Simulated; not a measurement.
Input for the program (plane-wave DFT, PAW):

```yaml
crystal:
  lattice:
    - [0.0, 4.6491112614, 4.7900090762]
    - [4.6491112614, 0.0, 4.7900090762]
    - [4.6491112614, 4.6491112614, 0.0]
  atoms:
    - { symbol: Cs, position: [0.2688775202, 0.2688775202, 0.2311224798] }
    - { symbol: Cs, position: [0.7688775202, 0.7688775202, 0.7311224798] }
    - { symbol: Cs, position: [0.5076554485, 0.5076554485, 0.4923445515] }
    - { symbol: Bi, position: [-0.045410489, -0.045410489, 0.045410489] }
basis:
  ecutwfc: 420
kpoints:
  mp_grid: { grid: [8, 8, 8] }
hamiltonian:
  xc: pbe
scf:
  occupations: { method: gaussian, width: 0.05 }
output:
  forces: true
  stress: true
  eigenvalues: true
```

Command:
```bash
dft run input.yaml --threads 1 --pin off --max-ram 1331MiB --backend cpu --events-out ev --progress --plain --runs-dir out
```

Theory: DFT PBE, scalar-relativistic, plane waves, PAW.

Part of what the program printed, abridged (final results; tables in files aren't shown):

```
SCF 1 converged in 6 iterations: F = -29409.927523 eV  dr2 = 5.78e-8
SCF converged after 6 iterations
Free energy (F): -29409.927523 eV
Harris-Foulkes:  -29409.927523 eV  (|F-HF|=9.95e-9)
Internal energy: -29409.927523 eV  (E = F + TS)
E sigma→0 (E₀):  -29409.927523 eV
Entropy (-TS):    0.000000 eV ( 0.000 meV/atom)
Fermi energy:    6.189659 eV
--- Per-component energies (eV) ---
  E_band       = -291.361697
  E_kinetic    = 731.551784
  E_local      = -2671.138407  (includes V_loc(G=0)·N_el)
  E_nonlocal   = 648.677373
  E_hartree    = 936.320384
  E_xc         = -674.059826
  E_vxc        = -523.784467  (∫ρ·V_xc dr)
  E_paw        = -25864.278946  (= ΣΔE_a)
  E_vpaw       = -349.314119  (= ΣTr[D̂ρ^β])
  E_aug_tail   = -0.000447  (compensation charges beyond the density's cutoff)
  E_ewald      = -2516.999439
  E_smearing   =  0.000000  (= −TS)
--- Forces (eV/Å), atoms counted from 1 ---
  atom   1  Cs     0.00000000     0.00000000    -0.41377613
  atom   2  Cs     0.00000000     0.00000000    -0.41377613
  atom   3  Cs     0.00000000     0.00000000     0.16213797
  atom   4  Bi     0.00000000     0.00000000     0.66536045
--- Stress (GPa, compression-positive) ---
        1.095868       0.000000       0.000000
        0.000000       1.095868       0.000000
        0.000000       0.000000       0.590987
  P = ⅓ Tr σ = 0.9276 GPa (9.276 kbar)
--- Band table (eV; the first three rows and the last of 59) ---
  k-point 0: bands = ["-17.4746", "-16.6133", "-16.5797", "-14.9678", "-14.9678", "-14.9656", "-14.9596", "-14.9512", "-4.4288", "-4.4020", "-4.4020", "-3.6493", "-3.6493", "-3.5921", "-3.4213", "-3.2810", "-3.2810", "-2.8028", "5.4419", "5.7187", "5.7187", "6.3160", "7.2267", "7.3801", "9.0302", "9.0302"]
  k-point 1: bands = ["-17.4731", "-16.6132", "-16.5816", "-14.9678", "-14.9676", "-14.9656", "-14.9596", "-14.9512", "-4.4428", "-4.4110", "-4.4065", "-3.6501", "-3.6328", "-3.5786", "-3.4572", "-3.2968", "-3.2881", "-2.7304", "5.3496", "5.5805", "5.6900", "6.7361", "7.3999", "7.5441", "8.8126", "8.9698"]
  k-point 2: bands = ["-17.4695", "-16.6122", "-16.5870", "-14.9677", "-14.9670", "-14.9656", "-14.9598", "-14.9512", "-4.4690", "-4.4315", "-4.4259", "-3.6890", "-3.5926", "-3.5675", "-3.4534", "-3.3138", "-3.3069", "-2.6109", "5.2108", "5.5453", "5.6461", "7.4168", "7.8420", "7.9559", "8.3855", "8.8443"]
  k-point 58: bands = ["-17.4615", "-16.6166", "-16.5928", "-14.9677", "-14.9677", "-14.9654", "-14.9585", "-14.9512", "-4.5420", "-4.5420", "-4.3483", "-3.9161", "-3.4211", "-3.4211", "-3.3463", "-3.3463", "-3.3335", "-2.6018", "5.1624", "6.0570", "6.0570", "7.1935", "7.2027", "8.3102", "8.5952", "8.5952"]
```

The run converged.

Spin–orbit coupling is left out, which can shift energies with elements as heavy as these.

The PBE single point behind this (4 atoms in its input) took 58 s of wall time on one thread (processor not recorded). The program was a development build.
